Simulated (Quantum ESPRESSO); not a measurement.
Input of a Quantum ESPRESSO 7.5 run:

The input pw.in:

```
&CONTROL
  calculation = 'scf'
  prefix = 'pwscf'
  outdir = './tmp'
  pseudo_dir = './pseudo'
  tprnfor = .true.
  tstress = .true.
  disk_io = 'nowf'
/
&SYSTEM
  ibrav = 0
  nat = 2
  ntyp = 2
  ecutwfc = 60
  ecutrho = 480
  nbnd = 14
  occupations = 'smearing'
  smearing = 'fd'
  degauss = 0.00367493
/
&ELECTRONS
  conv_thr = 4d-10
  electron_maxstep = 120
  mixing_beta = 0.5
/
ATOMIC_SPECIES
Y     88.9058 Y_pbe_v1.uspp.F.UPF
N     14.0070 N.pbe-n-radius_5.UPF
CELL_PARAMETERS angstrom
   0.0000000000    2.6479930000    2.6479930000
   2.6479930000    0.0000000000    2.6479930000
   2.6479930000    2.6479930000    0.0000000000
ATOMIC_POSITIONS crystal
Y      0.9503394700    0.9692764600    0.0231773300
N      0.7996605300    0.7807235400    0.7268226700
K_POINTS automatic
9 9 9 0 0 0
```

Potentials or basis: SSSP 1.3 efficiency PBE.

Launch:

```sh
$ OMP_NUM_THREADS=1 pw.x -in pw.in > pw.out
```

(1) Estimate the pressure.

(2) What does it give for the band gap on the k mesh?

(3) What does it give for the largest force?

## Answers

(1) 8.7 GPa.

(2) 1.73 eV, indirect (least direct gap 1.80 eV).

(3) 4.491 eV/Å.

Caveat: an odd mesh through Γ misses points on the zone boundary, where band edges often lie; forces of over 1 eV/Å show positions far from the minimum, so gaps and moduli don't describe the material at rest.

Time and hardware: the PBE single point behind this (2 atoms in its input) needed 83 s on one thread of Intel Xeon 6975P-C (Granite Rapids). The host was shared, so the time is rough.
